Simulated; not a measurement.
The system is Cu3Sn.

```
CELL_PARAMETERS angstrom
0.00000 3.08303 3.08303
3.08303 0.00000 3.08303
3.08303 3.08303 0.00000
ATOMIC_POSITIONS crystal
Sn 0.00000 0.00000 0.00000
Cu 0.25000 0.25000 0.25000
Cu 0.75000 0.75000 0.75000
Cu 0.50000 0.50000 0.50000
```

The cell comes from a database or a generator and needn't be the stable form of this composition.

Base run:

```yaml
Program: an electronic-structure code
Functional: LDA
Potentials_or_basis: all-electron LAPW, scalar-relativistic
Cutoff: 256 eV
Density_cutoff: 1026 eV
Basis_error_allowed: 0.002 eV/atom
k_mesh: 8 × 8 × 8
Occupations: fermi-dirac, width 0.05 eV
Spin: no spin polarisation
```

Its results: pressure -10.2 GPa.

Question: After a change of settings the same cell gave: pressure -4.5 GPa. Which change was it?
A. functional from LDA to PBEsol
B. functional from LDA to PBEsol; basis error allowed from 0.002 eV/atom to 0.001 eV/atom
C. functional from LDA to r2SCAN

Answer: C.

Not every run made on this cell is shown here.

Wall-clock times with 4 atoms in the input: PBEsol single point, 15 s; LDA band structure, 21 s; PBEsol band structure, 23 s; r2SCAN band structure, 26 s. They ran on 2 threads of Arm Neoverse V1 or Arm Neoverse V2. This isn't a like-for-like benchmark. The hosts were shared with other jobs. The program was a development build.
